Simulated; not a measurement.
## TlCu2S2 (Thalcusite): relaxation of cell and atoms with LDA

Crystal: TlCu2S2 (Thalcusite).

```
Tl Cu S
1.0
    -1.88855    1.88855    6.68955
     1.88855   -1.88855    6.68955
     1.88855    1.88855   -6.68955
Tl Cu S
1 2 2
Direct
  0.00000 0.00000 0.00000
  0.25000 0.75000 0.50000
  0.75000 0.25000 0.50000
  0.64000 0.64000 0.00000
  0.36000 0.36000 0.00000
```

| Quantity | Value |
| --- | --- |
| Program | unnamed code |
| Task | relaxation of cell and atoms |
| Functional | LDA |
| Potentials or basis | built-in PAW |
| Cutoff | 420 eV (not typed: the program's choice for these potentials) |
| k mesh | 7 × 7 × 7 |
| Occupations | fermi-dirac, width 0.05 eV |
| Spin | no spin polarisation |
| Target pressure | 2 GPa |
| Target pressure (GPa) | 2 |

* Relaxed volume: 17.04 Å³/atom
* Relaxed cell: a = 7.019 Å, b = 7.019 Å, c = 7.019 Å, α = 150.20°, β = 150.20°, γ = 42.65°
* Space group after relaxing (to 0.05 Å): I4/mmm (No. 139)
* Energy change on relaxing (the enthalpy is what falls): -51.8 meV/atom
* Ionic steps: 6
* Pressure after relaxing: 2.0 GPa
* Band gap on the k mesh: none (metal or under the smearing width)

Step by step:
```
step  energy change (eV)  largest force (eV/Å)  volume (Å³)
   1              0.0000                1.1471        95.44
   2             -0.2214                0.7160        87.34
   3             -0.2486                0.1762        84.44
   4             -0.2627                0.0210        85.26
   5             -0.2622                0.0006        85.21
   6             -0.2591                0.0011        85.21
```

Final structure:
```
Tl Cu S
1.0
    -1.80490    1.80490    6.53892
     1.80490   -1.80490    6.53892
     1.80490    1.80490   -6.53892
Tl Cu S
1 2 2
Direct
  0.00000 0.00000 0.00000
  0.25000 0.75000 0.50000
  0.75000 0.25000 0.50000
  0.64261 0.64261 0.00000
  0.35739 0.35739 0.00000
```

Levels at points of the mesh, in eV from the Fermi level:
```tsv
k point	band 27	band 28	band 29	band 30	band 31	band 32	band 33	band 34	band 35	band 36
(0.00, 0.00, 0.00)	-1.63	-1.63	-1.56	-0.49	0.02	0.02	2.39	4.63	4.92	5.22
```

Wall time 29 s on 2 threads of Arm Neoverse V1 (shared host), peak memory 0.44 GiB.

Caveat: the plane-wave basis is chosen anew once the cell has moved, so the energies of steps on either side of that aren't comparable; the run has no spin polarisation; the PAW data sets come from PBE, with cores solved anew for the run's functional, which leaves a small shift of forces and pressure. LDA usually gives volumes a few per cent too small.
